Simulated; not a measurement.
# ZrSe3: the cell at several levels of theory, part 3 of 3

Plane waves. The steps go on from the part before.

### Step 4. PBE-D4: cell and atoms

The input, input.yaml:

```yaml
crystal:
  lattice:
    - [5.387321435, 0.0, 0.0046095356]
    - [0.0, 3.7277324858, 0.0]
    - [-1.2160867153, 0.0, 9.2356627691]
  atoms:
    - { symbol: Zr, position: [0.2854267149, 0.25, 0.6596493498] }
    - { symbol: Zr, position: [0.7145732851, 0.75, 0.3403506502] }
    - { symbol: Se, position: [0.763444112, 0.25, 0.5570639381] }
    - { symbol: Se, position: [0.236555888, 0.75, 0.4429360619] }
    - { symbol: Se, position: [0.449144398, 0.25, 0.1708931735] }
    - { symbol: Se, position: [0.550855602, 0.75, 0.8291068265] }
    - { symbol: Se, position: [0.8893225443, 0.25, 0.1615002002] }
    - { symbol: Se, position: [0.1106774557, 0.75, 0.8384997998] }
kpoints:
  mp_grid: { grid: [4, 6, 4] }
hamiltonian:
  xc: pbe
  dispersion: d4
scf:
  occupations: { method: fermi_dirac, width: 0.02 }
relax:
  f_tol: 0.005
  cell: {}
output:
  write_density: true
  write_potential: true
  elf: true
  volumetric_format: npy
```

Started as:

```bash
dft run input.yaml --threads 8 --pin off --max-ram 20275MiB --backend cpu --events-out ev --progress --plain --runs-dir out
```

Output:

```text
Warning: RAYON_NUM_THREADS=8 ignored (pool sized by the plan → 8); use --threads N
Engine: dft, x86_64-unknown-linux-gnu
Pseudopotentials: kind: paw
Pseudopotential: Zr, paw, valence charge 12, recommended cutoff 420 eV (normal), Zr.paw
Pseudopotential: Se, paw, valence charge 16, recommended cutoff 420 eV (normal), Se.paw
Functional definition: PBE
  parameter kappa = 0.804
  parameter beta = 0.06672455060314922
  exchange = pbe_x(kappa = kappa, mu = beta*pi^2/3)
  correlation = pbe_c(beta = beta)
Crystal: 8 atoms, lattice volume = 185.496 Å³
Basis set: ecut = 420 eV, 3599 PW (Γ), exchange–correlation on 80×50×128 points (8 copies of the dense FFT grid, shifted against one another)
Bands: 72, of which v1, the nominal top of the filled ones, is band 60 counted from 1 (59 counted from 0)
Symmetry: 4 space group operations
Space group: P21/m (ITA 11), of the structure as read, at distance tolerance 5.7e-5 Å
k-points: 40 of 96
Non-local potential: Zr, projectors of the file, l = 0: 3, l = 1: 2, l = 2: 2, l = 3: 2
Non-local potential: Se, projectors of the file, l = 0: 2, l = 1: 2, l = 2: 3, l = 3: 1
PAW form: soft (Blöchl's): semilocal exchange-correlation on the pseudo side does not see the compensation charge
PAW one-centre angular grid: Zr, 590 points (default); XC on 64 Gauss nodes
PAW one-centre angular grid: Se, 590 points (default); XC on 64 Gauss nodes
Initial density: superposition of atomic densities (neutral atoms: chi_scale 0, normalization atom), corrected by the library's trained network
Initial wavefunctions: pseudopotential atomic-orbital guess
Functional: x = pbe(κ = 0.804, μ = 0.2195149727645171), c = pbe(β = 0.06672455060314922)
SCF iter   1: F=—  HF=-41193.374962 eV  |F-HF|=—  |Δ(HF+E_count)|=         —  Δρ=4.27e-3  dr2=8.12e-2  ethr=1.77e-3  ⟨swp⟩=6.0  Hψ=10442  notcnv=0  defer=16
preconditioner: auto → Resta (q_TF=auto, 2.537 Å⁻¹)  ε∞=5.5  [insulator: Δε(μ)=0.144 eV  Ē_g=8.557 eV  σ=0.020 eV  W_gap=0.94  n_scr=52 (ndim 8)  ℏωp=18.1 eV  f_vac=0.037  D(μ)=0.09/eV (n_scr^D=0)  ε∞_Penn≈5.5]
SCF iter   2: F=—  HF=-41193.369757 eV  |F-HF|=—  |Δ(HF+E_count)|=   5.20e-3  Δρ=2.17e-3  dr2=6.20e-3  ethr=6.76e-5  ⟨swp⟩=2.0  Hψ=3649  notcnv=0  defer=187
preconditioner: auto → LDOS  [insulator: Δε(μ)=0.051 eV  Ē_g=8.584 eV  σ=0.020 eV  W_gap=0.55  n_scr=52 (ndim 8)  ℏωp=18.1 eV  f_vac=0.037  D(μ)=0.61/eV (n_scr^D=2)  ε∞_Penn≈5.4  β→1.0]
SCF iter   3: F=—  HF=-41193.373822 eV  |F-HF|=—  |Δ(HF+E_count)|=   4.06e-3  Δρ=1.22e-3  dr2=9.64e-3  ethr=5.16e-6  ⟨swp⟩=2.0  Hψ=5386  notcnv=0  defer=187
SCF iter   4: F=—  HF=-41193.372540 eV  |F-HF|=—  |Δ(HF+E_count)|=   1.28e-3  Δρ=4.17e-4  dr2=8.66e-4  ethr=5.16e-6  ⟨swp⟩=2.0  Hψ=3775  notcnv=0  defer=187
SCF iter   5: F=—  HF=-41193.372387 eV  |F-HF|=—  |Δ(HF+E_count)|=   1.53e-4  Δρ=8.44e-5  dr2=1.90e-5  ethr=7.22e-7  ⟨swp⟩=2.0  Hψ=3359  notcnv=0  defer=187
SCF iter   6: F=—  HF=-41193.372385 eV  |F-HF|=—  |Δ(HF+E_count)|=   2.26e-6  Δρ=2.37e-5  dr2=1.72e-6  ethr=1.58e-8  ⟨swp⟩=2.0  Hψ=3679  notcnv=0  defer=187
SCF iter   7: F=—  HF=-41193.372385 eV  |F-HF|=—  |Δ(HF+E_count)|=   4.60e-7  Δρ=6.82e-6  dr2=1.41e-7  ethr=1.43e-9  ⟨swp⟩=2.0  Hψ=3772  notcnv=0  defer=187
SCF iter   8: F=-41193.372385 eV  HF=-41193.372385 eV  |F-HF|=5.28e-9  |Δ(HF+E_count)|=   6.66e-8  Δρ=2.64e-6  dr2=2.32e-8  ethr=8.33e-11  ⟨swp⟩=7.4  Hψ=16904  notcnv=0
SCF 1 converged in 8 iterations: F = -41193.372385 eV  dr2 = 2.32e-8
relax step   1: F+E_penalty+E_count = -41193.37238549 eV  Δ(F+E_penalty+E_count) = +0.000e0 eV  max|allowed force component| = 1.085e-2 eV/Å  Δτ_max = 0.0000 Å  P = +0.539 GPa  Ω = 185.496 Å³  (8 SCF iters, dr2 threshold 1.00e-7 eV, accepted)
[... from here on, the SCF cycles and remarks between the steps are left out ...]
relax step   2: F+E_penalty+E_count = -41193.36755529 eV  Δ(F+E_penalty+E_count) = +4.830e-3 eV  max|allowed force component| = 8.150e-2 eV/Å  Δτ_max = 0.0558 Å  P = -0.472 GPa  Ω = 191.464 Å³  energy of the carried Pulay correction = -5.799e-4 eV  (7 SCF iters, dr2 threshold 8.00e-7 eV, rejected (line search))
relax step   3: F+E_penalty+E_count = -41193.37533477 eV  Δ(F+E_penalty+E_count) = -2.949e-3 eV  max|allowed force component| = 4.488e-2 eV/Å  Δτ_max = 0.0092 Å  P = -0.283 GPa  Ω = 188.212 Å³  energy of the carried Pulay correction = -2.662e-4 eV  (11 SCF iters, accepted)
relax step   4: F+E_penalty+E_count = -41193.37597157 eV  Δ(F+E_penalty+E_count) = -6.368e-4 eV  max|allowed force component| = 3.728e-2 eV/Å  Δτ_max = 0.0074 Å  P = -0.101 GPa  Ω = 188.322 Å³  energy of the carried Pulay correction = -2.769e-4 eV  (5 SCF iters, dr2 threshold 3.12e-7 eV, accepted)
relax step   5: F+E_penalty+E_count = -41193.37665207 eV  Δ(F+E_penalty+E_count) = -6.805e-4 eV  max|allowed force component| = 1.920e-2 eV/Å  Δτ_max = 0.0152 Å  P = -0.023 GPa  Ω = 188.571 Å³  energy of the carried Pulay correction = -3.011e-4 eV  (7 SCF iters, dr2 threshold 1.03e-7 eV, accepted)
relax step   6: F+E_penalty+E_count = -41193.37669365 eV  Δ(F+E_penalty+E_count) = -4.158e-5 eV  max|allowed force component| = 3.307e-2 eV/Å  Δτ_max = 0.0071 Å  P = +0.023 GPa  Ω = 188.388 Å³  energy of the carried Pulay correction = -2.833e-4 eV  (6 SCF iters, dr2 threshold 2.30e-8 eV, accepted)
relax step   7: F+E_penalty+E_count = -41193.37682610 eV  Δ(F+E_penalty+E_count) = -1.325e-4 eV  max|allowed force component| = 3.450e-3 eV/Å  Δτ_max = 0.0034 Å  P = +0.001 GPa  Ω = 188.383 Å³  energy of the carried Pulay correction = -2.828e-4 eV  (5 SCF iters, dr2 threshold 6.83e-8 eV, accepted)
relax step   8: F+E_penalty+E_count = -41193.37711383 eV  Δ(F+E_penalty+E_count) = -2.877e-4 eV  max|allowed force component| = 3.400e-3 eV/Å  Δτ_max = 0.0000 Å  P = +0.001 GPa  Ω = 188.383 Å³  stress off target by 6.77e-3 GPa  SCF on the basis re-selected at this cell (its energy is not comparable with the rows above)  (7 SCF iters)
basis re-selected at this cell: Δ(F+E_penalty+E_count) = -2.877e-4 eV, ΔP = -0.000 GPa vs the last step (what re-selecting the basis moved, of the pressure what is left beyond the Pulay correction that the steps carried, after the strain that the cell walked since its last selection, with what the two solves' SCF thresholds leave and, on support functions, any second-order correction that the steps lacked; it is no measure of the basis error at this ecutwfc). This SCF's stress stands 6.77e-3 GPa from its target on what of the cell is left free (relax.cell.stress_tol is 5.00e-2 GPa) and its largest allowed force component is 3.40e-3 eV/Å (relax.f_tol is 5.00e-3 eV/Å): within both
SCF converged after 7 iterations
Free energy (F): -41193.377114 eV
Harris-Foulkes:  -41193.377114 eV  (|F-HF|=2.18e-11)
Internal energy: -41193.376786 eV  (E = F + TS)
E sigma→0 (E₀):  -41193.376950 eV
Entropy (-TS):   -0.000328 eV (-0.041 meV/atom)
Fermi energy:    9.855753 eV
--- Per-component energies (eV) ---
  E_band       = -2438.924553
  E_kinetic    = 1380.081575
  E_local      = -16135.525938  (includes V_loc(G=0)·N_el)
  E_nonlocal   = -3416.081188
  E_hartree    = 7777.204933
  E_xc         = -952.188515
  E_vxc        = -975.740738  (∫ρ·V_xc dr)
  E_paw        = -17374.996995  (= ΣΔE_a)
  E_vpaw       = 1153.935078  (= ΣTr[D̂ρ^β])
  E_aug_tail   = -0.003531  (compensation charges beyond the density's cutoff)
  E_ewald      = -12469.062529
  E_disp       = -2.804598  (pairwise vdW)
  E_smearing   = -0.000328  (= −TS)
  E_closure    = 0.000000  (closes the sum)
  Σ components = -41193.377114   (vs F -41193.377114, Δ=0.00e0)
--- Forces (eV/Å), atoms counted from 1 ---
  atom   1  Zr     0.00009013    -0.00000000    -0.00076418
  atom   2  Zr    -0.00009013     0.00000000     0.00076418
  atom   3  Se     0.00037995     0.00000000    -0.00281187
  atom   4  Se    -0.00037995    -0.00000000     0.00281187
  atom   5  Se    -0.00270638    -0.00000000    -0.00074852
  atom   6  Se     0.00270638     0.00000000     0.00074852
  atom   7  Se     0.00340020     0.00000000    -0.00053697
  atom   8  Se    -0.00340020    -0.00000000     0.00053697
  max |Σ_I F_I| component: 4.34e-19 eV/Å
--- Stress (GPa, compression-positive) ---
       -0.006554      -0.000000      -0.001411
       -0.000000       0.006433       0.000000
       -0.001411       0.000000       0.002466
  P = ⅓ Tr σ = 0.0008 GPa (0.008 kbar)
--- Band table (eV; the first three rows and the last of 40) ---
  k-point 0: bands = ["-39.3624", "-39.3617", "-38.1218", "-38.1218", "-38.0399", "-38.0399", "-38.0286", "-38.0286", "-38.0265", "-38.0264", "-37.9948", "-37.9948", "-37.9907", "-37.9906", "-37.8335", "-37.8333", "-37.8303", "-37.8302", "-37.8066", "-37.8065", "-37.8038", "-37.8038", "-37.1590", "-37.1577", "-37.1563", "-37.1560", "-37.1441", "-37.1437", "-37.1422", "-37.1401", "-37.1359", "-37.1355", "-17.4832", "-17.4561", "-17.3786", "-17.3725", "-17.3276", "-17.3109", "-5.1002", "-4.7347", "-3.1437", "-2.1398", "-1.3827", "-1.3607", "3.7509", "4.1241", "5.1708", "5.2683", "5.4263", "6.6677", "6.8432", "7.2333", "7.8061", "8.5862", "8.8556", "9.0297", "9.0624", "9.1374", "9.5911", "9.8045", "10.4575", "10.8214", "12.4094", "12.6070", "12.7990", "12.8932", "13.1735", "13.2649", "13.2751", "13.8897", "14.2852", "14.4328"]
[... 3 lines left out ...]
--- Relaxed structure (7 steps of the walk, 6 accepted, 1 SCFs on fresh bases) ---
  F+E_penalty+E_count = -41193.37711383 eV   max|allowed force component| = 3.400e-3 eV/Å   (the final SCF, on the basis selected at the relaxed cell)
  cell:  # Å, volume = 188.3826 Å³
    - [5.413123084109226, 2.0322839628658913e-19, 0.0027659585001087333]
    - [1.4441131367131178e-19, 3.738292849447413, -4.427576331856963e-18]
    - [-1.225133975193538, -1.1016675344062695e-17, 9.308728275846818]
  atoms:
    - { symbol: Zr, position: [0.28531649336287046, 0.25000000000000006, 0.6582588313225706] }
    - { symbol: Zr, position: [0.7146835066371294, 0.7500000000000001, 0.34174116867742954] }
    - { symbol: Se, position: [0.7633181611095833, 0.25000000000000006, 0.5564441328450165] }
    - { symbol: Se, position: [0.2366818388904166, 0.7500000000000001, 0.44355586715498346] }
    - { symbol: Se, position: [0.45144463540476876, 0.25000000000000006, 0.17241533984008264] }
    - { symbol: Se, position: [0.5485553645952312, 0.7500000000000001, 0.8275846601599175] }
    - { symbol: Se, position: [0.8888405523023304, 0.25000000000000006, 0.16436265235068562] }
    - { symbol: Se, position: [0.11115944769766983, 0.7500000000000001, 0.8356373476493145] }
```

It took 23 s on 8 threads of Intel Xeon Platinum 8488C (Sapphire Rapids), shared host; peak memory 1.2 GiB.

Step by step:

| step | energy change (meV/atom) | largest force (eV/Å) | pressure (GPa) | volume (Å³/atom) |
| --- | --- | --- | --- | --- |
| 1 | 0.0 | 0.0108 | 0.54 | 23.187 |
| 2* | 0.6 | 0.0815 | -0.47 | 23.933 |
| 3 | -0.4 | 0.0449 | -0.28 | 23.526 |
| 4 | -0.4 | 0.0373 | -0.10 | 23.540 |
| 5 | -0.5 | 0.0192 | -0.02 | 23.571 |
| 6 | -0.5 | 0.0331 | 0.02 | 23.548 |
| 7 | -0.6 | 0.0034 | 0.00 | 23.548 |
| 8 | -0.6 | 0.0034 | 0.00 | 23.548 |

A star marks a trial step that the optimiser took back.

The table lists every geometry solved, with passes on a fresh basis, whose energies don't compare exactly with the rows above.

```
                       before   after   change
                a (Å)   5.387   5.413  +0.48 %
                b (Å)   3.728   3.738  +0.28 %
                c (Å)   9.315   9.389  +0.79 %
                β (°)  97.452  97.468  +0.02 %
     volume (Å³/atom)  23.187  23.548  +1.56 %
shortest distance (Å)   2.384   2.379  -0.24 %
          space group  P2_1/m  P2_1/m     same
```

Density in a lattice plane of the grid's cell (edges 5.41 and 9.39 Å, at 0.250 of the third edge), which holds Zr and Se.

Values in e/Å³, 12 rows by 6 columns:
```
 0.03  0.04  0.03  0.04  0.03  0.01
 0.05  0.09  0.07  0.09  0.05  0.02
 0.07  0.31  1.06  0.15  0.06  0.05
 0.18  2.51  3.80  0.27  0.31  0.45
 0.34  0.98  1.60  0.25  3.28  9.67
 0.16  0.11  0.11  0.15  1.87  2.04
 0.05  0.06  0.06  0.07  0.26  0.21
 0.10  0.04  0.06  0.16  0.13  0.14
 0.60  0.09  0.43  1.53  0.35  0.81
 2.86  0.16  2.78 20.89  0.62 18.46
 0.48  0.09  0.56  0.65  0.27  1.09
 0.05  0.02  0.06  0.06  0.04  0.09
```
Columns run along the first of these edges and rows up along the second, over one cell in 6 and 12 even steps from the bottom left corner. Atoms in the plane (fractional): Zr at (0.29, 0.66), Se at (0.76, 0.56), Se at (0.45, 0.17), Se at (0.89, 0.16).

ELF in the same plane.

Ten even steps from ' ' (0.01) to '@' (0.87):
```
                            
                            
  ......      ....          
  ....        ....          
    ..==****::              
..  ++@@##%%##  ..--++****==
++..%%##..##%%..++%%@@@@@@@@
%%..**@@%%%%----@@@@##++%%@@
##..  ::--....++%%%%::..**@@
--..  ....    --##%%##**%%##
..  ......    ..++%%%%%%##==
                ::==**++--..
..          ..--::::....::::
**--    ..++##%%##==::==##%%
%%**....++%%%%%%%%++==##%%@@
####::::####----********====
%%##::==%%##----**####++..--
@@##..==@@@@@@%%##**##%%%%@@
%%--  ::%%@@@@%%==--++%%@@@@
::      ..----..    ..==**++
```
Columns run along the first of these edges and rows up along the second, over one cell in 14 and 20 even steps from the bottom left corner. Atoms in the plane (fractional): Zr at (0.29, 0.66), Se at (0.76, 0.56), Se at (0.45, 0.17), Se at (0.89, 0.16).

Both are smooth fields of the valence electrons: close to the nuclei they are not physical.

Outside the cores ELF peaks at 0.88 beside Se, off the lines to its neighbours, 0.9 Å from Se; 0.85 on the Se–Zr line, 0.9 Å from Se; 0.85 in the shell around Se, 0.9 Å from Se.

### Step 5. Results

This closing draws on all 3 parts.

```
       level  a (Å)  b (Å)  c (Å)   β (°)  volume (Å³/atom)  space group  SCF geometries
  PBE-D3(BJ)  5.387  3.728  9.315  97.452            23.187       P2_1/m               8
r2SCAN+rVV10  5.457  3.764  9.480  97.616            24.122       P2_1/m               8
      PBE-D4  5.413  3.738  9.389  97.468            23.548       P2_1/m               8
```

From the start to the first minimum the volume moved by -2.3 %. PBE-D3(BJ) gives the smallest cell and r2SCAN+rVV10 the largest; they differ by 4.0 % in volume, a mean of 1.3 % in length. A measured a is 5.411 Å (a printed reference work, data compilation); the misses are PBE-D3(BJ) -0.4 %, r2SCAN+rVV10 +0.8 %, PBE-D4 +0.0 %. A measured c is 9.444 Å (a printed reference work, data compilation); the misses are PBE-D3(BJ) -1.4 %, r2SCAN+rVV10 +0.4 %, PBE-D4 -0.6 %. The calculation is for a static lattice, without the thermal expansion and zero-point motion that a deposited cell holds.
